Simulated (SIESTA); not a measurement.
Runs of SIESTA 5.4.2 on Nb2O5. The structure is monoclinic, space group C2 (No. 5). Conventional cell: a = 6.182 Å, b = 5.253 Å, c = 5.845 Å, α = 90.00°, β = 118.62°, γ = 90.00°. Nb (site symmetry 1) is surrounded by 5 O at 1.90 to 2.17 Å. O (site symmetry 1) has 2 Nb at 1.94 to 2.07 Å as nearest neighbours. O (site symmetry 1) has 2 Nb at 1.90 to 2.04 Å as nearest neighbours. Around O (site symmetry 2) lie 4 Nb at 2.17 to 2.41 Å and 2 O at 2.36 Å. The cell comes from a database or a generator and needn't be the stable form of this composition.

```tsv
task	level	potentials or basis	k mesh	gap on the mesh (eV)	pressure (GPa)	V0 of scaled cells (Å³/atom)	B0 (GPa)	largest force (eV/Å)
equation of state	PBEsol	PseudoDojo 0.4 standard (PBEsol files), DZP (energy shift 0.003 Ry; two zetas on semicore shells)	5 × 5 × 4	-	-	11.62	(b)	-
band structure	LDA	PseudoDojo 0.4 standard (LDA files), DZP (energy shift 0.003 Ry; two zetas on semicore shells)	7 × 7 × 5	1.77	-10.2	-	-	0.22
band structure	PBEsol	PseudoDojo 0.4 standard (PBEsol files), DZP (energy shift 0.003 Ry; two zetas on semicore shells)	7 × 7 × 5	(a)	-5.3	-	-	0.12
equation of state	LDA	PseudoDojo 0.4 standard (LDA files), DZP (energy shift 0.003 Ry; two zetas on semicore shells)	5 × 5 × 4	-	-	11.38	(c)	-
```

Alike in all rows: no spin polarisation; cell as given; smearing fermi-dirac 0.05 eV; grid cutoff 800 Ry; energy shift 0.003 Ry.

Task: Fill in the values left out.

Result: (a) 1.79; (b) 234; (c) 250.

Caveats: the basis of atomic orbitals isn't converged, which shifts pressures, moduli and gaps; the cell was scaled at fixed shape and fractional positions, which overstates the stiffness of a crystal with free parameters, most of all of layers and chains (some runs).

A k mesh can miss the band edges, and the runs leave out spin-orbit coupling on Nb.

Not every run made on this cell is shown here.

Wall-clock times with 7 atoms in the input: LDA band structure, 2.6 min; PBEsol band structure, 2.7 min; LDA equation of state, 15 min; PBEsol equation of state, 16 min. They ran on one thread of Arm Neoverse V1. The times give a sense of scale, and aren't a controlled comparison. The hosts were shared, so the times are rough.
